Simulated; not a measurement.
This script for cell relaxations under several functionals of InP, space group P6_3mc with the program, Python API holds a mistake.

`lattice_inp.py`
```python
"""How the lattice of InP depends on the functional."""

import dft as az
import numpy as np

MESH = (6, 6, 4)
OCCUPATIONS = "fixed"
SCF_TOL = 1e-09

def edges_and_angles(cell):
    cell = np.asarray(cell)
    a, b, c = np.linalg.norm(cell, axis=1)
    cosines = cell[1] @ cell[2] / (b * c), cell[0] @ cell[2] / (a * c), cell[0] @ cell[1] / (a * b)
    return (a, b, c, *np.degrees(np.arccos(cosines)))

xtal = (
    az.Lattice.from_parameters(4.168111, 4.168111, 6.83999, alpha=90, beta=90, gamma=120)
    .space_group(186)
    .atom("In", (2 / 3, 1 / 3, 0.500196))
    .atom("P", (2 / 3, 1 / 3, 0.874805))
)

base = (
    xtal.calculation()
    .basis(35 * az.rydberg)
    .kpoints(mesh=MESH)  # sampling of the Brillouin zone
    .occupations(OCCUPATIONS)
    .scf(tolerance=SCF_TOL)
    .relax(cell=True, max_steps=30)
)

levels = [("pbesol", "none"), ("pbesol", "d3bj"), ("blyp", "d3bj")]
print("level            a       b       c    alpha   beta  gamma  V/atom  steps")
for name, dispersion in levels:
    seen = []
    run = base.functional(name, dispersion=dispersion).session().plan()
    outcome = run.execute(on_event=lambda e: seen.append(e) if e["event"] == "relax_step" else None)
    cell = outcome.lattice.cell_ang
    label = name if dispersion == "none" else f"{name}+{dispersion}"
    print("{:13s} {:7.4f} {:7.4f} {:7.4f} {:6.2f} {:6.2f} {:6.2f}".format(label, *edges_and_angles(cell)), f"{abs(np.linalg.det(cell)) / len(outcome.lattice.sites):7.3f} {len(seen):5d}")
```

```console
$ python lattice_inp.py
Traceback (most recent call last):
  File "lattice_inp.py", line 25, in <module>
    .basis(35 * az.rydberg)
                ^^^^^^^^^^
  ...
dft.errors.NameNotExported: module 'dft' has no attribute 'rydberg'
```
(Library frames cut from the traceback.)

Find the fault and give the corrected script.

The fault: the package has no unit of that spelling. Mended:

```diff
--- before
+++ after
@@ -24,3 +24,3 @@
     xtal.calculation()
-    .basis(35 * az.rydberg)
+    .basis(35 * az.Ry)
     .kpoints(mesh=MESH)  # sampling of the Brillouin zone
```

The mended script runs so:

```console
$ python lattice_inp.py
level            a       b       c    alpha   beta  gamma  V/atom  steps
DeckWarning: relax.cell: scf.convergence.dr2_threshold = 1e-9 eV is looser than the 4e-10 eV advised for a relaxation that steers and ends on the stress (1e-10 eV for each atom of the cell: 4). What [...]
pbesol         4.1497  4.1497  6.8065  90.00  90.00 120.00  25.377     4
pbesol+d3bj    4.1105  4.1105  6.7448  90.00  90.00 120.00  24.674     5
blyp+d3bj      4.1672  4.1672  6.8619  90.00  90.00 120.00  25.799     4
```
(Warnings from the package without file and line, shortened.)

This cell is a computed structure, which may not be the phase found in nature. Hardware and time: 71 s on 1 thread of Arm Neoverse V1, with other jobs on the host, peak memory 0.44 GiB.
